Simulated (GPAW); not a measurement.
The system is SiO2.

```
Si O
1.0
     3.97557    2.29530    2.61654
    -3.97557    2.29530    2.61654
     0.00000   -4.59060    2.61654
Si O
3 6
Direct
  0.28433 0.50000 0.71567
  0.50000 0.71567 0.28433
  0.71567 0.28433 0.50000
  0.33352 0.66648 0.00000
  0.66648 0.00000 0.33352
  0.00000 0.33352 0.66648
  0.69051 0.50000 0.30949
  0.50000 0.30949 0.69051
  0.30949 0.69051 0.50000
```

The cell comes from a database or a generator and needn't be the stable form of this composition.

Base run:

```yaml
Program: GPAW 26.7.0
Functional: vdW-DF2
Potentials_or_basis: GPAW PAW data sets (gpaw-data 1.2.1)
Cutoff: 800 eV
Basis: pw
k_mesh: 4 × 4 × 4
Occupations: fermi-dirac, width 0.05 eV
Spin: no spin polarisation
```

Its results: band gap on the k mesh 5.26 eV, direct; largest force 0.754 eV/Å.

Problem. The run is repeated on the same cell with these changes: functional from vdW-DF2 to optB88-vdW. What comes out?

Solution. Band gap on the k mesh 5.59 eV, direct; largest force 0.673 eV/Å.

Caveats: the PAW data sets were made with another functional, which shifts forces and pressure a little; with rounded positions the older calculator's symmetry can spoil forces and stress (some runs).

Wall time of the runs with 9 atoms in the input: optB88-vdW single point, 63 s; vdW-DF2 single point, 76 s. They ran on one thread of Arm Neoverse V2. The times give a sense of scale, and aren't a controlled comparison. The hosts were shared, so the times are rough.
